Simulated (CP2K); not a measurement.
**NbH2 under changes of volume**

One of the cells (7.917 Å³/atom); the others are scaled copies at fixed shape and fractional positions:

```
Nb H
1.0
     3.22653    0.00000    0.00000
     1.61326    2.79426    0.00000
     1.61326    0.93142    2.63445
Nb H
1 2
Cartesian
  0.0000 0.0000 0.0000
  4.8398 2.7943 1.9758
  1.6133 0.9314 0.6586
```

- Program: CP2K 2026.2
- Functional: PBE
- Potentials or basis: POTENTIAL_UZH Nb GTH-PBE-q13, H GTH-PBE-q1; TZVP-MOLOPT-PBE-GTH basis
- Density cutoff: 7483 eV
- k mesh: 10 × 10 × 10
- Occupations: fermi-dirac, width 0.05 eV
- Spin: no spin polarisation

```csv
volume (Å³/atom),energy over the lowest point (meV/atom),pressure (GPa)
7.442,?,?
7.600,10.01,9.3
7.759,3.00,5.0
7.917,0.00,1.2
8.076,0.63,-2.3
8.234,4.54,-5.5
8.392,11.41,-8.3
```

**Question.** What does the run at 7.442 Å³/atom give?

**Answer.** Energy over the lowest point 21.47 meV/atom; pressure 14.0 GPa.

Worked out: A Birch-Murnaghan fit of order 3 (a polynomial in V^(-2/3)) to the other rows has its minimum at 7.97 Å³/atom with B0 = V·E''(V) = 178 GPa and B' = 3.9. It gives 21.37 meV/atom at 7.442 Å³/atom, against the run's 21.47, and -dE/dV = 13.9 GPa, against 14.0.

Energies are extrapolated to zero smearing.

Caveats: the basis of atomic orbitals isn't converged, which shifts pressures, moduli and gaps.

Run times: 7 timed runs behind this (PBE single point; inputs of 3 atoms) took 69 to 96 s of wall time each (median 74 s), on one thread of Arm Neoverse V1. Launch command: `OMP_NUM_THREADS=1 cp2k.psmp -i nbh2_eos.inp -o nbh2_eos.out`. The hosts were shared, so the times are rough.
